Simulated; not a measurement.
# Mg2Ge: equation of state with LDA

Mg2Ge:

```xyz
3
Lattice="0.0000 3.1890 3.1890 3.1890 0.0000 3.1890 3.1890 3.1890 0.0000" Properties=species:S:1:pos:R:3 pbc="T T T"
Ge    0.0000    0.0000    0.0000
Mg    4.7835    4.7835    4.7835
Mg    1.5945    1.5945    1.5945
```

```yaml
Program: an electronic-structure code
Task: equation of state
Functional: LDA
Potentials_or_basis: built-in PAW
Cutoff: 420 eV
Density_cutoff: 1680 eV
k_mesh: 7 × 7 × 7
Occupations: fermi-dirac, width 0.05 eV
Spin: no spin polarisation
```

```json
{
 "Equilibrium volume": "20.69 Å³/atom",
 "Bulk modulus": "57 GPa",
 "Pressure derivative of the bulk modulus": "4.2"
}
```

Energy against volume, from the lowest point:
| volume (Å³/atom) | energy (meV/atom) |
| --- | --- |
| 20.324 | 1.13 |
| 20.756 | 0.00 |
| 21.188 | 2.01 |
| 21.621 | 6.84 |
| 22.053 | 14.20 |
| 22.486 | 23.83 |
| 22.918 | 35.50 |

All runs of the series together: 11 s on 2 threads of Arm Neoverse N1, on a shared host.

LDA usually gives volumes a few per cent too small. Zero-point motion and thermal expansion aren't in these numbers.
